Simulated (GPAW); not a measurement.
# InTe (Fm-3m) in GPAW: further runs

The runs below take InTe through relaxation of cell and atoms, single point, with revPBE+D4, BLYP+D3(BJ), YS-PBE0, LDA.

All numbers are computed with GPAW 26.7.0; they aren't measurements. Logs are shortened: lines on timing, memory, paths and dates and some standing lists are left out, and cuts for length are marked. The log counts tension as positive stress, the text compression.

## (1) Starting point

Symmetry: Fm-3m, No. 225, cubic system. Conventional cell: a = 6.160 Å, b = 6.160 Å, c = 6.160 Å, α = 90.00°, β = 90.00°, γ = 90.00°. Around Te (site symmetry m-3m) lie 6 In at 3.08 Å. Around In (site symmetry m-3m) lie 6 Te at 3.08 Å.

## (2) Relaxation of cell and atoms, revPBE+D4

run.py

```python
from ase.calculators.mixing import SumCalculator
from ase.filters import FrechetCellFilter
from ase.io import read, write
from ase.optimize import BFGS
from dftd4.ase import DFTD4
from gpaw import GPAW, PW

atoms = read('POSCAR')

calc = GPAW(mode=PW(600),
            xc='revPBE',
            kpts={'size': (8, 8, 8), 'gamma': True},
            occupations={'name': 'fermi-dirac', 'width': 0.05},
            nbands=18,
            convergence={'density': 1e-05, 'forces': 0.0001},
            maxiter=150,
            txt='gpaw.txt')
atoms.calc = SumCalculator([calc, DFTD4(method='revpbe')])
opt = BFGS(FrechetCellFilter(atoms), trajectory='relax.traj', logfile='-')
done = opt.run(fmax=0.01, steps=40)
calc.write('gs.gpw')
write('result.traj', atoms)
print('Converged:', done)
print('Cell:', atoms.cell.cellpar().round(4))
print('Volume:', round(atoms.get_volume(), 4))
print(atoms.get_scaled_positions().round(5))
```

POSCAR

```
InTe
1.0
    0.0000000000      3.0800000000      3.0800000000
    3.0800000000      0.0000000000      3.0800000000
    3.0800000000      3.0800000000      0.0000000000
Te In
1 1
Direct
    0.5000000000      0.5000000000      0.5000000000
    0.0000000000      0.0000000000      0.0000000000
```

Potentials or basis: the program's PAW data sets (release 1.2.1) made for this functional, pw.

The run is started by

```bash
OMP_NUM_THREADS=1 python run.py
```

gpaw.txt:

```text
__  _  _
 | _ |_)|_||  |
 |__||  | ||/\| - 26.7.0

Input parameters:
  mode=PW(ecut=600.0),
  convergence={'density': 1e-05, 'forces': 0.0001},
  kpts=MonkhorstPack(size=(8, 8, 8), gamma=True),
  maxiter=150,
  nbands=18,
  occupations=Occupations(name='fermi-dirac', width=0.05),
  xc=XC(name='revPBE')

Diagonalizing LCAO Hamiltonian
Converting LCAO to pw mode

                Te

       In

Atoms  # Å, Bohr magnetons
|   | symbol |        x |        y |        z |    initial magnetic moments |
|---|--------|----------|----------|----------|-----------------------------|
| 0 |     Te | 3.080000 | 3.080000 | 3.080000 | ( 0.0000,  0.0000,  0.0000) |
| 1 |     In | 0.000000 | 0.000000 | 0.000000 | ( 0.0000,  0.0000,  0.0000) |

Unit cell  # Å
| periodic |        x |        y |        z |  lengths |    angles |
|----------|----------|----------|----------|----------|-----------|
|      yes | 0.000000 | 3.080000 | 3.080000 | 4.355778 | 60.000000 |
|      yes | 3.080000 | 0.000000 | 3.080000 | 4.355778 | 60.000000 |
|      yes | 3.080000 | 3.080000 | 0.000000 | 4.355778 | 60.000000 |

Number of symmetries: 48
Symmetry operations  # r_c * U_cc + t_c -> r_c
|    | kind |            matrix            |
|----|------|------------------------------|
|  0 |  σ   |  1, 0, 0,  1, 0,-1,  1,-1, 0 |
|  1 |  C2  |  1, 0, 0,  1,-1, 0,  1, 0,-1 |
|  2 |  E   |  1, 0, 0,  0, 1, 0,  0, 0, 1 |
|  3 |  σ   |  1, 0, 0,  0, 0, 1,  0, 1, 0 |
|  4 |  C4  |  1, 0,-1,  1, 0, 0,  1,-1, 0 |
|  5 |  S6  |  1, 0,-1,  1,-1, 0,  1, 0, 0 |
|  6 |  σ   |  1, 0,-1,  0, 1,-1,  0, 0,-1 |
|  7 |  C3  |  1, 0,-1,  0, 0,-1,  0, 1,-1 |
|  8 |  S6  |  1,-1, 0,  1, 0, 0,  1, 0,-1 |
|  9 |  C4  |  1,-1, 0,  1, 0,-1,  1, 0, 0 |
| 10 |  C3  |  1,-1, 0,  0,-1, 1,  0,-1, 0 |
| 11 |  σ   |  1,-1, 0,  0,-1, 0,  0,-1, 1 |
| 12 |  σ   |  0, 1, 0,  1, 0, 0,  0, 0, 1 |
| 13 |  C4  |  0, 1, 0,  0, 1,-1, -1, 1, 0 |
| 14 |  C3  |  0, 1, 0,  0, 0, 1,  1, 0, 0 |
| 15 |  S6  |  0, 1, 0, -1, 1, 0,  0, 1,-1 |
| 16 |  C2  |  0, 1,-1,  1, 0,-1,  0, 0,-1 |
| 17 |  σ   |  0, 1,-1,  0, 1, 0, -1, 1, 0 |
| 18 |  S4  |  0, 1,-1,  0, 0,-1,  1, 0,-1 |
| 19 |  C4  |  0, 1,-1, -1, 1, 0,  0, 1, 0 |
| 20 |  C3  |  0, 0, 1,  1, 0, 0,  0, 1, 0 |
| 21 |  σ   |  0, 0, 1,  0, 1, 0,  1, 0, 0 |
| 22 |  S6  |  0, 0, 1,  0,-1, 1, -1, 0, 1 |
| 23 |  C4  |  0, 0, 1, -1, 0, 1,  0,-1, 1 |
| 24 |  S4  |  0, 0,-1,  1, 0,-1,  0, 1,-1 |
| 25 |  C3  |  0, 0,-1,  0, 1,-1,  1, 0,-1 |
| 26 |  C2  |  0, 0,-1,  0,-1, 0, -1, 0, 0 |
| 27 |  S6  |  0, 0,-1, -1, 0, 0,  0,-1, 0 |
| 28 |  S4  |  0,-1, 1,  1,-1, 0,  0,-1, 0 |
| 29 |  C4  |  0,-1, 1,  0, 0, 1, -1, 0, 1 |
| 30 |  C2  |  0,-1, 1,  0,-1, 0,  1,-1, 0 |
| 31 |  σ   |  0,-1, 1, -1, 0, 1,  0, 0, 1 |
| 32 |  C3  |  0,-1, 0,  1,-1, 0,  0,-1, 1 |
| 33 |  S6  |  0,-1, 0,  0, 0,-1, -1, 0, 0 |
| 34 |  S4  |  0,-1, 0,  0,-1, 1,  1,-1, 0 |
| 35 |  C2  |  0,-1, 0, -1, 0, 0,  0, 0,-1 |
| 36 |  C2  | -1, 1, 0,  0, 1, 0,  0, 1,-1 |
| 37 |  S6  | -1, 1, 0,  0, 1,-1,  0, 1, 0 |
| 38 |  S4  | -1, 1, 0, -1, 0, 1, -1, 0, 0 |
| 39 |  C3  | -1, 1, 0, -1, 0, 0, -1, 0, 1 |
| 40 |  S6  | -1, 0, 1,  0, 0, 1,  0,-1, 1 |
| 41 |  C2  | -1, 0, 1,  0,-1, 1,  0, 0, 1 |
| 42 |  C3  | -1, 0, 1, -1, 1, 0, -1, 0, 0 |
| 43 |  S4  | -1, 0, 1, -1, 0, 0, -1, 1, 0 |
| 44 |  C2  | -1, 0, 0,  0, 0,-1,  0,-1, 0 |
| 45 |  i   | -1, 0, 0,  0,-1, 0,  0, 0,-1 |
| 46 |  σ   | -1, 0, 0, -1, 1, 0, -1, 0, 1 |
| 47 |  C2  | -1, 0, 0, -1, 0, 1, -1, 1, 0 |

BZ-sampling:
  Number of BZ points: 512
  Number of IBZ points: 29

  Monkhorst-Pack size: [8, 8, 8]
  Monkhorst-Pack shift: [0.0625, 0.0625, 0.0625]

K-points  # in reciprocal-cell coordinates
|     |                                coordinates |     weight |
|-----|--------------------------------------------|------------|
|   0 | (  0.00000000,   0.00000000,   0.00000000) | 0.00195312 |
|   1 | (  0.12500000,   0.12500000,   0.00000000) | 0.01171875 |
|   2 | (  0.12500000,   0.12500000,   0.12500000) | 0.01562500 |
|   3 | (  0.25000000,   0.12500000,   0.12500000) | 0.02343750 |
|   4 | (  0.25000000,   0.25000000,   0.00000000) | 0.01171875 |
|   5 | (  0.25000000,   0.25000000,   0.12500000) | 0.04687500 |
|   6 | (  0.25000000,   0.25000000,   0.25000000) | 0.01562500 |
|   7 | (  0.37500000,   0.25000000,  -0.37500000) | 0.04687500 |
|   8 | (  0.37500000,   0.25000000,   0.12500000) | 0.04687500 |
|   9 | (  0.37500000,   0.25000000,   0.25000000) | 0.04687500 |
| ... |                                            |            |
|  28 | (  0.50000000,   0.50000000,   0.50000000) | 0.00781250 |

Plane wave coefficients: 1964
Cutoff: 600.0 eV
[... 142 lines left out ...]
|------------|---------------|-----------|
|          0 |        -7.897 |     2.000 |
|        ... |               |           |
|          2 |        -7.874 |     2.000 |
|          3 |        -7.874 |     2.000 |
|          4 |        -7.874 |     2.000 |
|          5 |        -5.837 |     2.000 |
|          6 |         4.619 |     2.000 |
|          7 |         5.105 |     2.000 |
[... 8 lines left out ...]
|         16 |        14.058 |     0.000 |
|         17 |        14.849 |     0.000 |

No gap
No difference between direct/indirect transitions

Stress tensor  # eV/Ang^3
|         x |         y |         z |
|-----------|-----------|-----------|
| -0.023870 |  0.000000 |  0.000000 |
|  0.000000 | -0.023870 | -0.000000 |
|  0.000000 | -0.000000 | -0.023870 |

Forces  # eV/Ang
|        x |        y |       z |
|----------|----------|---------|
| -0.00000 | -0.00000 | 0.00000 |  # Te   0
| -0.00000 |  0.00000 | 0.00000 |  # In   1

Diagonalizing LCAO Hamiltonian
Converting LCAO to pw mode

                Te

       In

Atoms  # Å, Bohr magnetons
|   | symbol |        x |        y |        z |    initial magnetic moments |
|---|--------|----------|----------|----------|-----------------------------|
| 0 |     Te | 3.080766 | 3.080766 | 3.080766 | ( 0.0000,  0.0000,  0.0000) |
| 1 |     In | 0.000000 | 0.000000 | 0.000000 | ( 0.0000,  0.0000,  0.0000) |

Unit cell  # Å
| periodic |        x |        y |        z |  lengths |    angles |
|----------|----------|----------|----------|----------|-----------|
|      yes | 0.000000 | 3.080766 | 3.080766 | 4.356861 | 59.999999 |
|      yes | 3.080766 | 0.000000 | 3.080766 | 4.356861 | 59.999999 |
|      yes | 3.080766 | 3.080766 | 0.000000 | 4.356861 | 59.999999 |

Number of symmetries: 12
Symmetry operations  # r_c * U_cc + t_c -> r_c
|    | kind |            matrix            |
|----|------|------------------------------|
|  0 |  E   |  1, 0, 0,  0, 1, 0,  0, 0, 1 |
|  1 |  σ   |  1, 0, 0,  0, 0, 1,  0, 1, 0 |
|  2 |  σ   |  0, 1, 0,  1, 0, 0,  0, 0, 1 |
|  3 |  C3  |  0, 1, 0,  0, 0, 1,  1, 0, 0 |
|  4 |  C3  |  0, 0, 1,  1, 0, 0,  0, 1, 0 |
|  5 |  σ   |  0, 0, 1,  0, 1, 0,  1, 0, 0 |
|  6 |  C2  |  0, 0,-1,  0,-1, 0, -1, 0, 0 |
|  7 |  S6  |  0, 0,-1, -1, 0, 0,  0,-1, 0 |
|  8 |  S6  |  0,-1, 0,  0, 0,-1, -1, 0, 0 |
|  9 |  C2  |  0,-1, 0, -1, 0, 0,  0, 0,-1 |
| 10 |  C2  | -1, 0, 0,  0, 0,-1,  0,-1, 0 |
| 11 |  i   | -1, 0, 0,  0,-1, 0,  0, 0,-1 |

BZ-sampling:
  Number of BZ points: 512
  Number of IBZ points: 65
[... 164 lines left out ...]
|------------|---------------|-----------|
|          0 |        -7.905 |     2.000 |
|        ... |               |           |
|          2 |        -7.882 |     2.000 |
|          3 |        -7.882 |     2.000 |
|          4 |        -7.882 |     2.000 |
|          5 |        -5.841 |     2.000 |
|          6 |         4.607 |     2.000 |
|          7 |         5.098 |     2.000 |
[... 8 lines left out ...]
|         16 |        14.050 |     0.000 |
|         17 |        14.839 |     0.000 |

No gap
No difference between direct/indirect transitions

Stress tensor  # eV/Ang^3
|         x |         y |         z |
|-----------|-----------|-----------|
| -0.023618 | -0.000000 | -0.000000 |
| -0.000000 | -0.023618 | -0.000000 |
| -0.000000 | -0.000000 | -0.023618 |

Forces  # eV/Ang
|       x |        y |        z |
|---------|----------|----------|
| 0.00000 | -0.00000 | -0.00000 |  # Te   0
| 0.00000 | -0.00000 |  0.00000 |  # In   1

Interpolating wave functions to new cell

                Te

       In

Atoms  # Å, Bohr magnetons
|   | symbol |        x |        y |         z |    initial magnetic moments |
|---|--------|----------|----------|-----------|-----------------------------|
| 0 |     Te | 3.084157 | 3.084157 |  3.084157 | ( 0.0000,  0.0000,  0.0000) |
| 1 |     In | 0.000000 | 0.000000 | -0.000000 | ( 0.0000,  0.0000,  0.0000) |

Unit cell  # Å
| periodic |        x |        y |        z |  lengths |    angles |
|----------|----------|----------|----------|----------|-----------|
|      yes | 0.000003 | 3.084155 | 3.084155 | 4.361654 | 59.999945 |
|      yes | 3.084155 | 0.000003 | 3.084155 | 4.361654 | 59.999945 |
|      yes | 3.084155 | 3.084155 | 0.000003 | 4.361654 | 59.999945 |

Number of symmetries: 12
Symmetry operations  # r_c * U_cc + t_c -> r_c
|    | kind |            matrix            |
|----|------|------------------------------|
|  0 |  E   |  1, 0, 0,  0, 1, 0,  0, 0, 1 |
|  1 |  σ   |  1, 0, 0,  0, 0, 1,  0, 1, 0 |
|  2 |  σ   |  0, 1, 0,  1, 0, 0,  0, 0, 1 |
|  3 |  C3  |  0, 1, 0,  0, 0, 1,  1, 0, 0 |
|  4 |  C3  |  0, 0, 1,  1, 0, 0,  0, 1, 0 |
|  5 |  σ   |  0, 0, 1,  0, 1, 0,  1, 0, 0 |
|  6 |  C2  |  0, 0,-1,  0,-1, 0, -1, 0, 0 |
|  7 |  S6  |  0, 0,-1, -1, 0, 0,  0,-1, 0 |
|  8 |  S6  |  0,-1, 0,  0, 0,-1, -1, 0, 0 |
|  9 |  C2  |  0,-1, 0, -1, 0, 0,  0, 0,-1 |
| 10 |  C2  | -1, 0, 0,  0, 0,-1,  0,-1, 0 |
| 11 |  i   | -1, 0, 0,  0,-1, 0,  0, 0,-1 |

BZ-sampling:
  Number of BZ points: 512
  Number of IBZ points: 65
[... 162 lines left out ...]
|------------|---------------|-----------|
|          0 |        -7.940 |     2.000 |
|        ... |               |           |
|          2 |        -7.918 |     2.000 |
|          3 |        -7.918 |     2.000 |
|          4 |        -7.918 |     2.000 |
|          5 |        -5.859 |     2.000 |
|          6 |         4.552 |     2.000 |
|          7 |         5.064 |     2.000 |
[... 8 lines left out ...]
|         16 |        14.019 |     0.000 |
|         17 |        14.792 |     0.000 |

No gap
No difference between direct/indirect transitions

Stress tensor  # eV/Ang^3
|         x |         y |         z |
|-----------|-----------|-----------|
| -0.022514 | -0.000000 | -0.000000 |
| -0.000000 | -0.022514 | -0.000000 |
| -0.000000 | -0.000000 | -0.022514 |

Forces  # eV/Ang
|        x |        y |        z |
|----------|----------|----------|
|  0.00000 | -0.00000 |  0.00000 |  # Te   0
| -0.00000 |  0.00000 | -0.00000 |  # In   1

# Writing to gs.gpw (mode='')
```

Wall time 82 s (1 thread of Arm Neoverse V1, shared host); peak memory 0.28 GiB.

What came out:

```yaml
Free_energy: -7.2144 eV
Relaxed_volume: 29.34 Å³/atom
Relaxed_cell: a = 4.362 Å, b = 4.362 Å, c = 4.362 Å, α = 60.00°, β = 60.00°, γ = 60.00°
Space_group_after_relaxing_to_0.05_Å: Fm-3m (No. 225)
Energy_gained_by_relaxing: 0.1 meV/atom
Ionic_steps: 3
Pressure_after_relaxing: 0.0 GPa
Band_gap_on_the_k_mesh: none (metal or under the smearing width)
Dispersion_energy_per_atom: -0.654 eV
```

Step by step:
```tsv
step	energy change (eV)	largest force (eV/Å)	pressure (GPa)	volume (Å³)
1	0.0000	0.0000	0.19	58.44
2	-0.0001	0.0000	0.16	58.48
3	-0.0001	0.0000	0.00	58.67
```

Final structure:
```
CELL_PARAMETERS angstrom
0.00000 3.08416 3.08416
3.08416 0.00000 3.08416
3.08416 3.08416 0.00000
ATOMIC_POSITIONS crystal
Te 0.50000 0.50000 0.50000
In 0.00000 0.00000 0.00000
```

Levels at points of the mesh, in eV from the Fermi level:
```csv
k point,band 7,band 8,band 9,band 10,band 11,band 12
"(0.00, 0.00, 0.00)",-2.27,-1.76,-1.76,-1.76,5.21,5.21
"(0.50, 0.00, 0.00)",-7.06,-1.50,-1.50,1.06,1.85,1.85
"(0.50, 0.50, 0.00)",-5.35,-4.07,-3.39,-3.39,2.71,6.80
"(0.50, 0.50, 0.50)",-7.06,-1.50,-1.50,1.06,1.85,1.85
```

Caveat: the real-space grid changes only in steps as the cell moves; pairwise dispersion overbinds metals, which lowers pressure and volume.

## (3) Relaxation of cell and atoms, BLYP+D3(BJ)

run.py

```python
from ase.calculators.mixing import SumCalculator
from ase.filters import FrechetCellFilter
from ase.io import read, write
from ase.optimize import BFGS
from dftd3.ase import DFTD3
from gpaw import GPAW, PW, setup_paths

setup_paths.insert(0, '.')

atoms = read('InTe.xyz')

calc = GPAW(mode=PW(600),
            xc='BLYP',
            kpts={'size': (8, 8, 8), 'gamma': True},
            occupations={'name': 'fermi-dirac', 'width': 0.05},
            nbands=18,
            convergence={'density': 1e-05, 'forces': 0.0001},
            eigensolver='davidson',
            maxiter=150,
            txt='gpaw.txt')
atoms.calc = SumCalculator([calc, DFTD3(method='blyp', damping='d3bj')])
opt = BFGS(FrechetCellFilter(atoms), trajectory='relax.traj', logfile='-')
done = opt.run(fmax=0.01, steps=60)
calc.write('gs.gpw')
write('result.traj', atoms)
print('Converged:', done)
print('Cell:', atoms.cell.cellpar().round(4))
print('Volume:', round(atoms.get_volume(), 4))
print(atoms.get_scaled_positions().round(5))
```

InTe.xyz

```xyz
2
Lattice="0.0000000000 3.0800000000 3.0800000000 3.0800000000 0.0000000000 3.0800000000 3.0800000000 3.0800000000 0.0000000000" Properties=species:S:1:pos:R:3 pbc="T T T"
Te     3.0800000000      3.0800000000      3.0800000000
In     0.0000000000      0.0000000000      0.0000000000
```

Potentials or basis: PAW data sets generated in the run's folder for this functional, pw.

The run is started by

```bash
gpaw-setup -f BLYP In Te
OMP_NUM_THREADS=1 python run.py
```

gpaw.txt:

```text
__  _  _
 | _ |_)|_||  |
 |__||  | ||/\| - 26.7.0

Input parameters:
  mode=PW(ecut=600.0),
  convergence={'density': 1e-05, 'forces': 0.0001},
  eigensolver=Davidson(niter=2),
  kpts=MonkhorstPack(size=(8, 8, 8), gamma=True),
  maxiter=150,
  nbands=18,
  occupations=Occupations(name='fermi-dirac', width=0.05),
  xc=XC(name='BLYP')

Diagonalizing LCAO Hamiltonian
Converting LCAO to pw mode

                Te

       In

Atoms  # Å, Bohr magnetons
|   | symbol |        x |        y |        z |    initial magnetic moments |
|---|--------|----------|----------|----------|-----------------------------|
[... 555 lines left out ...]
|      yes | 0.000000 | 3.106497 | 3.106497 | 4.393250 | 60.000000 |
|      yes | 3.106497 | 0.000000 | 3.106497 | 4.393250 | 60.000000 |
|      yes | 3.106497 | 3.106497 | 0.000000 | 4.393250 | 60.000000 |

Number of symmetries: 48
Symmetry operations  # r_c * U_cc + t_c -> r_c
|    | kind |            matrix            |
|----|------|------------------------------|
|  0 |  σ   |  1, 0, 0,  1, 0,-1,  1,-1, 0 |
|  1 |  C2  |  1, 0, 0,  1,-1, 0,  1, 0,-1 |
|  2 |  E   |  1, 0, 0,  0, 1, 0,  0, 0, 1 |
|  3 |  σ   |  1, 0, 0,  0, 0, 1,  0, 1, 0 |
|  4 |  C4  |  1, 0,-1,  1, 0, 0,  1,-1, 0 |
|  5 |  S6  |  1, 0,-1,  1,-1, 0,  1, 0, 0 |
|  6 |  σ   |  1, 0,-1,  0, 1,-1,  0, 0,-1 |
|  7 |  C3  |  1, 0,-1,  0, 0,-1,  0, 1,-1 |
|  8 |  S6  |  1,-1, 0,  1, 0, 0,  1, 0,-1 |
[... 173 lines left out ...]
SCF iterations
|iter     | |      energy | eigst |  dens |force |
|---------|-|-------------|-------|-------|------|
|iter:   1| |   -5.225188 |       |       |      |
|iter:   2| |   -5.221416 | -3.97 | -1.83 |      |
|iter:   3| |   -5.200262 | -3.08 | -1.86 |      |
|iter:   4| |   -5.199810 | -4.38 | -2.58 |      |
|iter:   5| |   -5.199803c| -4.37 | -2.88 |      |
|iter:   6| |   -5.199816c| -5.40 | -3.75 |      |
|iter:   7| |   -5.199818c| -6.08 | -4.16 |      |
|iter:   8| |   -5.199818c| -6.96 | -4.76 |      |
|iter:   9| |   -5.199818c| -7.96c| -5.13c|      |
|iter:  10| |   -5.199818c| -8.83c| -5.82c|-22.62c|
[... 44 lines left out ...]
Stress tensor  # eV/Ang^3
|         x |         y |         z |
|-----------|-----------|-----------|
| -0.032376 |  0.000000 | -0.000000 |
|  0.000000 | -0.032376 |  0.000000 |
| -0.000000 |  0.000000 | -0.032376 |

Forces  # eV/Ang
|        x |        y |        z |
|----------|----------|----------|
|  0.00000 |  0.00000 |  0.00000 |  # Te   0
| -0.00000 | -0.00000 | -0.00000 |  # In   1

# Writing to gs.gpw (mode='')
```

It took 47 s on 1 thread of Arm Neoverse V1, shared host; peak memory 0.21 GiB.

Results:

```
Free energy                            : -7.0489 eV
Relaxed volume                         : 29.98 Å³/atom
Relaxed cell                           : a = 4.393 Å, b = 4.393 Å, c = 4.393 Å, α = 60.00°, β = 60.00°, γ = 60.00°
Space group after relaxing (to 0.05 Å) : Fm-3m (No. 225)
Energy gained by relaxing              : 3.0 meV/atom
Ionic steps                            : 3
Pressure after relaxing                : 0.0 GPa
Band gap on the k mesh                 : none (metal or under the smearing width)
Dispersion energy per atom             : -0.922 eV
```

The path:
```csv
step,energy change (eV),largest force (eV/Å),pressure (GPa),volume (Å³)
1,0.0000,0.0000,1.24,58.44
2,-0.0020,0.0000,1.00,58.72
3,-0.0061,0.0000,0.03,59.96
```

Final structure:
```
Te In
1.0
     0.00000    3.10650    3.10650
     3.10650    0.00000    3.10650
     3.10650    3.10650    0.00000
Te In
1 1
Direct
  0.50000 0.50000 0.50000
  0.00000 0.00000 0.00000
```

Caveat: the real-space grid changes only in steps as the cell moves; pairwise dispersion overbinds metals, which lowers pressure and volume.

[end of part 1 of 2]
